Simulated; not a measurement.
# Sr2HN: the cell at several levels of theory

One table from this session's results is given with a row withheld; the runs are named, their logs left out.

The runs shown are made with an electronic-structure code. PAW datasets, plane waves, zero pressure. Spin-unpolarised throughout; all numbers are computed.

## Starting point

Space group R-3m (No. 166), trigonal; a = 3.813 Å, c = 18.907 Å in the conventional setting, 19.84 Å³ an atom. Sr has 3 N at 2.59 Å and 3 H at 2.84 Å; H has 6 Sr at 2.84 Å; N has 6 Sr at 2.59 Å.

Structure file:

```cif
data_structure
_symmetry_space_group_name_H-M 'P 1'
_symmetry_Int_Tables_number 1
_cell_length_a 6.6758
_cell_length_b 6.6758
_cell_length_c 6.6758
_cell_angle_alpha 33.192
_cell_angle_beta 33.192
_cell_angle_gamma 33.192
_cell_volume 79.37
loop_
_atom_site_label
_atom_site_type_symbol
_atom_site_fract_x
_atom_site_fract_y
_atom_site_fract_z
_atom_site_occupancy
Sr1 Sr 0.76126 0.76126 0.76126 1
Sr2 Sr 0.23874 0.23874 0.23874 1
H1 H 0.00000 0.00000 0.00000 1
N1 N 0.50000 0.50000 0.50000 1
```

The first run:

input.yaml

```yaml
crystal:
  lattice:
    - [1.9067488437, 1.1008619582, 6.302261]
    - [-1.9067488437, 1.1008619582, 6.302261]
    - [0.0, -2.2017239163, 6.302261]
  atoms:
    - { symbol: Sr, position: [0.76125588, 0.76125588, 0.76125588] }
    - { symbol: Sr, position: [0.23874412, 0.23874412, 0.23874412] }
    - { symbol: H, position: [0.0, 0.0, 0.0] }
    - { symbol: "N", position: [0.5, 0.5, 0.5] }
kpoints:
  mp_grid: { grid: [8, 8, 8] }
hamiltonian:
  xc: pbe
scf:
  occupations: { method: fermi_dirac, width: 0.02 }
relax:
  f_tol: 0.005
  cell: {}
```

On the command line:

```
> dft run input.yaml --threads 2 --pin off --max-ram 2211MiB --backend cpu --events-out ev --progress --plain --runs-dir out
```

Steps of the session up to this table: PBE: cell and atoms; Relaxation with r2SCAN; Relaxation with PBEsol; LDA: cell and atoms; HSE06: cell and atoms.

One table of the session follows, with a row left open; its other results are not shown here.

It belongs to the step «The cells side by side». 

| level | a (Å) | c (Å) | volume (Å³/atom) |
| --- | --- | --- | --- |
| PBE | 3.819 | 19.036 | 20.033 |
| r2SCAN | 3.806 | 18.934 | 19.790 |
| PBEsol | 3.766 | 18.729 | 19.172 |
| LDA | ? | ? | ? |
| HSE06 | 3.800 | 18.979 | 19.776 |

Estimate the missing values for LDA.

**Answer.** a (Å): 3.722; c (Å): 18.465; volume (Å³/atom): 18.456. In the column «a (Å)» it is the lowest.

From the start to the first minimum the volume moved by +1.0 %. The volume runs from LDA (least) to PBE (most), a spread of 8.5 %, or 2.8 % in length if all axes shared it alike. The meshes differ: PBE 8×8×8, r2SCAN 8×8×8, PBEsol 8×8×8, LDA 8×8×8, HSE06 6×6×6.

Wall-clock times with 4 atoms in the input: PBE relaxation, 15 s; LDA relaxation, 19 s; PBEsol relaxation, 21 s; r2SCAN relaxation, 29 s; HSE06 relaxation, 4.8 min. They ran on 2 threads of Arm Neoverse V1. The times give a sense of scale, and aren't a controlled comparison. The hosts were shared, and the program was a development build.
